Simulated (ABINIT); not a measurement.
# TaRu (Pm-3m) in ABINIT: equation of state

How stiff is TaRu in PBE, and what volume does it want? The cell is scaled to several volumes.

All numbers are computed with ABINIT 10.8.3 (patched build); they aren't measurements. Logs are shortened: lines on timing, memory, paths and dates and some standing lists are left out, and cuts for length are marked. The log counts tension as positive stress, the text compression.

## 1. Starting point

It takes space group Pm-3m (No. 221, cubic). The conventional cell has a = 3.187 Å, b = 3.187 Å, c = 3.187 Å, α = 90.00°, β = 90.00°, γ = 90.00°. Ta (site symmetry m-3m) is surrounded by 8 Ru at 2.76 Å. Around Ru (site symmetry m-3m) lie 8 Ta at 2.76 Å.

## 2. Equation of state, PBE

Input file run.abi:

```
ndtset 7
getwfk -1
scalecart1 3*0.9795861087
scalecart2 3*0.9864848297
scalecart3 3*0.9932883884
scalecart4 3*1.0000000000
scalecart5 3*1.0066227096
scalecart6 3*1.0131594038
scalecart7 3*1.0196128224

pp_dirpath "./"
pseudos "Ta.GGA_PBE-JTH.xml, Ru.GGA_PBE-JTH.xml"

acell 3.187 3.187 3.187 Angstrom
rprim
     1.0000000000     0.0000000000     0.0000000000
     0.0000000000     1.0000000000     0.0000000000
     0.0000000000     0.0000000000     1.0000000000
ntypat 2
znucl 73 44
natom 2
typat 1 2
xred
     0.5000000000     0.5000000000     0.5000000000
     0.0000000000     0.0000000000     0.0000000000

ecut 19.0
pawecutdg 38.0

kptopt 1
ngkpt 8 8 8
nshiftk 1
shiftk 0.0 0.0 0.0

ixc 11

nband 19
occopt 3
tsmear 0.05 eV

nstep 100
tolvrs 1.0e-9

iomode 3
prtwf 1
prtden 0
prteig 0
prtebands 0
enunit 1
```

Potentials or basis: JTH PAW PBE v2.0.

Started as:

```sh
> abinit run.abi > log 2>&1
```

run.abo:

```text
.Version 10.8.3 of ABINIT
 DATASET    1 : space group Pm -3 m (#221); Bravais cP (primitive cubic)
================================================================================
 Values of the parameters that define the memory need for DATASET  1.
     intxc =       0    ionmov =       0      iscf =      17    lmnmax =      18
     lnmax =       6     mgfft =      24  mpssoang =       3    mqgrid =    3001
     natom =       2  nloc_mem =       2    nspden =       1   nspinor =       1
    nsppol =       1      nsym =      48    n1xccc =       1    ntypat =       2
    occopt =       3   xclevel =       2
       mpw =         823          nfft =       13824          nkpt =          35
 PAW method is used; the additional fine FFT grid is defined by:
   mgfftf=        36    nfftf =     46656
================================================================================
================================================================================
[... 71 lines left out ...]
 DATASET    7 : space group Pm -3 m (#221); Bravais cP (primitive cubic)
================================================================================
 Values of the parameters that define the memory need for DATASET  7.
     intxc =       0    ionmov =       0      iscf =      17    lmnmax =      18
     lnmax =       6     mgfft =      27  mpssoang =       3    mqgrid =    3001
     natom =       2  nloc_mem =       2    nspden =       1   nspinor =       1
    nsppol =       1      nsym =      48    n1xccc =       1    ntypat =       2
    occopt =       3   xclevel =       2
       mpw =         932          nfft =       19683          nkpt =          35
 PAW method is used; the additional fine FFT grid is defined by:
   mgfftf=        36    nfftf =     46656
================================================================================
================================================================================

--------------------------------------------------------------------------------
------------- Echo of variables that govern the present computation ------------
--------------------------------------------------------------------------------
 -outvars: echo values of preprocessed input variables --------
            acell      6.0225571633E+00  6.0225571633E+00  6.0225571633E+00 Bohr
              amu      1.80947900E+02  1.01070000E+02
             ecut      1.90000000E+01 Hartree
           enunit           1
           getwfk          -1
              ixc          11
           jdtset        1    2    3    4    5    6    7
         kptrlatt        8    0    0      0    8    0      0    0    8
          kptrlen1     4.71969067E+01
          kptrlen2     4.75292902E+01
          kptrlen3     4.78570888E+01
          kptrlen4     4.81804573E+01
          kptrlen5     4.84995425E+01
          kptrlen6     4.88144834E+01
          kptrlen7     4.91254121E+01
            natom           2
            nband          19
           ndtset           7
            ngfft1         24      24      24
            ngfft2         24      24      24
            ngfft3         24      24      24
            ngfft4         24      24      24
            ngfft5         24      24      24
            ngfft6         24      24      24
            ngfft7         27      27      27
          ngfftdg          36      36      36
             nkpt          35
            nstep         100
             nsym          48
           ntypat           2
           occopt           3
        pawecutdg      3.80000000E+01 Hartree
         pawxcdev           0
           prtden           0
        prtebands           0
           prteig           0
            rprim1     9.7958610870E-01  0.0000000000E+00  0.0000000000E+00
                       0.0000000000E+00  9.7958610870E-01  0.0000000000E+00
                       0.0000000000E+00  0.0000000000E+00  9.7958610870E-01
            rprim2     9.8648482970E-01  0.0000000000E+00  0.0000000000E+00
                       0.0000000000E+00  9.8648482970E-01  0.0000000000E+00
                       0.0000000000E+00  0.0000000000E+00  9.8648482970E-01
            rprim3     9.9328838840E-01  0.0000000000E+00  0.0000000000E+00
                       0.0000000000E+00  9.9328838840E-01  0.0000000000E+00
                       0.0000000000E+00  0.0000000000E+00  9.9328838840E-01
            rprim4     1.0000000000E+00  0.0000000000E+00  0.0000000000E+00
                       0.0000000000E+00  1.0000000000E+00  0.0000000000E+00
                       0.0000000000E+00  0.0000000000E+00  1.0000000000E+00
            rprim5     1.0066227096E+00  0.0000000000E+00  0.0000000000E+00
                       0.0000000000E+00  1.0066227096E+00  0.0000000000E+00
                       0.0000000000E+00  0.0000000000E+00  1.0066227096E+00
            rprim6     1.0131594038E+00  0.0000000000E+00  0.0000000000E+00
                       0.0000000000E+00  1.0131594038E+00  0.0000000000E+00
                       0.0000000000E+00  0.0000000000E+00  1.0131594038E+00
            rprim7     1.0196128224E+00  0.0000000000E+00  0.0000000000E+00
                       0.0000000000E+00  1.0196128224E+00  0.0000000000E+00
                       0.0000000000E+00  0.0000000000E+00  1.0196128224E+00
          spgroup         221
           tolvrs      1.00000000E-09
           tsmear      1.83746611E-03 Hartree
            typat      1  2
           useylm           1
           xangst1     1.5609704642E+00  1.5609704642E+00  1.5609704642E+00
                       0.0000000000E+00  0.0000000000E+00  0.0000000000E+00
           xangst2     1.5719635761E+00  1.5719635761E+00  1.5719635761E+00
                       0.0000000000E+00  0.0000000000E+00  0.0000000000E+00
           xangst3     1.5828050469E+00  1.5828050469E+00  1.5828050469E+00
                       0.0000000000E+00  0.0000000000E+00  0.0000000000E+00
           xangst4     1.5935000000E+00  1.5935000000E+00  1.5935000000E+00
                       0.0000000000E+00  0.0000000000E+00  0.0000000000E+00
           xangst5     1.6040532877E+00  1.6040532877E+00  1.6040532877E+00
                       0.0000000000E+00  0.0000000000E+00  0.0000000000E+00
           xangst6     1.6144695100E+00  1.6144695100E+00  1.6144695100E+00
                       0.0000000000E+00  0.0000000000E+00  0.0000000000E+00
           xangst7     1.6247530325E+00  1.6247530325E+00  1.6247530325E+00
                       0.0000000000E+00  0.0000000000E+00  0.0000000000E+00
            xcart1     2.9498066680E+00  2.9498066680E+00  2.9498066680E+00
                       0.0000000000E+00  0.0000000000E+00  0.0000000000E+00
            xcart2     2.9705806388E+00  2.9705806388E+00  2.9705806388E+00
                       0.0000000000E+00  0.0000000000E+00  0.0000000000E+00
            xcart3     2.9910680494E+00  2.9910680494E+00  2.9910680494E+00
                       0.0000000000E+00  0.0000000000E+00  0.0000000000E+00
            xcart4     3.0112785816E+00  3.0112785816E+00  3.0112785816E+00
                       0.0000000000E+00  0.0000000000E+00  0.0000000000E+00
            xcart5     3.0312214052E+00  3.0312214052E+00  3.0312214052E+00
                       0.0000000000E+00  0.0000000000E+00  0.0000000000E+00
            xcart6     3.0509052124E+00  3.0509052124E+00  3.0509052124E+00
                       0.0000000000E+00  0.0000000000E+00  0.0000000000E+00
            xcart7     3.0703382537E+00  3.0703382537E+00  3.0703382537E+00
                       0.0000000000E+00  0.0000000000E+00  0.0000000000E+00
             xred      5.0000000000E-01  5.0000000000E-01  5.0000000000E-01
                       0.0000000000E+00  0.0000000000E+00  0.0000000000E+00
            znucl       73.00000   44.00000

================================================================================

 chkinp: Checking input parameters for consistency, jdtset=   1.

 chkinp: Checking input parameters for consistency, jdtset=   2.
[... 40 lines left out ...]
 getcut: wavevector=  0.0000  0.0000  0.0000  ngfft=  36  36  36
         ecut(hartree)=     38.000   => boxcut(ratio)=   2.19898

--- Pseudopotential description ------------------------------------------------
- pspini: atom type   1  psp file is ./Ta.GGA_PBE-JTH.xml
 Pseudopotential format is: paw10
 basis_size (lnmax)=  6 (lmn_size= 18), orbitals=   0   0   1   1   2   2
 Spheres core radius: rc_sph= 2.41973345
 Shapefunction is SIN type: shapef(r)=[sin(pi*r/rshp)/(pi*r/rshp)]**2
 Radius for shape functions =  2.11065461
 Compensation charge density is not taken into account in XC energy/potential

- pspini: atom type   2  psp file is ./Ru.GGA_PBE-JTH.xml
 Pseudopotential format is: paw10
 basis_size (lnmax)=  6 (lmn_size= 18), orbitals=   0   0   1   1   2   2
 Spheres core radius: rc_sph= 2.21046734
 Shapefunction is SIN type: shapef(r)=[sin(pi*r/rshp)/(pi*r/rshp)]**2
 Radius for shape functions =  2.00219127
 Compensation charge density is not taken into account in XC energy/potential

   3.16297741E+03                                ecore*ucvol(ha*bohr**3)
--------------------------------------------------------------------------------

[... 1244 lines left out ...]
-Cartesian components of stress tensor (GPa)         [Pressure= -1.5011E+01 GPa]
- sigma(1 1)=  1.50113423E+01  sigma(3 2)=  0.00000000E+00
- sigma(2 2)=  1.50113423E+01  sigma(3 1)=  0.00000000E+00
- sigma(3 3)=  1.50113423E+01  sigma(2 1)=  0.00000000E+00

== END DATASET(S) ==============================================================
================================================================================

 -outvars: echo values of variables after computation  --------
            acell      6.0225571633E+00  6.0225571633E+00  6.0225571633E+00 Bohr
           etotal1    -1.5468187210E+02
           etotal2    -1.5468350960E+02
           etotal3    -1.5468426466E+02
           etotal4    -1.5468423046E+02
           etotal5    -1.5468348398E+02
           etotal6    -1.5468210249E+02
           etotal7    -1.5468015686E+02
            fcart1    -0.0000000000E+00 -0.0000000000E+00 -0.0000000000E+00
                      -0.0000000000E+00 -0.0000000000E+00 -0.0000000000E+00
            fcart2    -0.0000000000E+00 -0.0000000000E+00 -0.0000000000E+00
                      -0.0000000000E+00 -0.0000000000E+00 -0.0000000000E+00
            fcart3    -0.0000000000E+00 -0.0000000000E+00 -0.0000000000E+00
                      -0.0000000000E+00 -0.0000000000E+00 -0.0000000000E+00
            fcart4    -0.0000000000E+00 -0.0000000000E+00 -0.0000000000E+00
                      -0.0000000000E+00 -0.0000000000E+00 -0.0000000000E+00
            fcart5    -0.0000000000E+00 -0.0000000000E+00 -0.0000000000E+00
                      -0.0000000000E+00 -0.0000000000E+00 -0.0000000000E+00
[... 38 lines left out ...]
                       0.0000000000E+00  0.0000000000E+00  0.0000000000E+00
           xangst1     1.5609704642E+00  1.5609704642E+00  1.5609704642E+00
                       0.0000000000E+00  0.0000000000E+00  0.0000000000E+00
           xangst2     1.5719635761E+00  1.5719635761E+00  1.5719635761E+00
                       0.0000000000E+00  0.0000000000E+00  0.0000000000E+00
           xangst3     1.5828050469E+00  1.5828050469E+00  1.5828050469E+00
                       0.0000000000E+00  0.0000000000E+00  0.0000000000E+00
           xangst4     1.5935000000E+00  1.5935000000E+00  1.5935000000E+00
                       0.0000000000E+00  0.0000000000E+00  0.0000000000E+00
           xangst5     1.6040532877E+00  1.6040532877E+00  1.6040532877E+00
                       0.0000000000E+00  0.0000000000E+00  0.0000000000E+00
           xangst6     1.6144695100E+00  1.6144695100E+00  1.6144695100E+00
                       0.0000000000E+00  0.0000000000E+00  0.0000000000E+00
           xangst7     1.6247530325E+00  1.6247530325E+00  1.6247530325E+00
                       0.0000000000E+00  0.0000000000E+00  0.0000000000E+00
             xred      5.0000000000E-01  5.0000000000E-01  5.0000000000E-01
                       0.0000000000E+00  0.0000000000E+00  0.0000000000E+00
 Calculation completed.
```

It took 2.1 min on 1 thread of Arm Neoverse V1, shared host; peak memory 0.15 GiB.

What came out:

```yaml
Equilibrium_volume: 16.01 Å³/atom
Bulk_modulus: 251 GPa
Pressure_derivative_of_the_bulk_modulus: 4.5
```

Energy against volume, from the lowest point:
| volume (Å³/atom) | energy (meV/atom) |
| --- | --- |
| 15.214 | 32.55 |
| 15.538 | 10.27 |
| 15.861 | 0.00 |
| 16.185 | 0.47 |
| 16.509 | 10.62 |
| 16.833 | 29.42 |
| 17.156 | 55.89 |

Caveat: pressures at fixed basis lie under the slope of the energies. Spin-orbit coupling is left out, which matters for the levels of Ta.
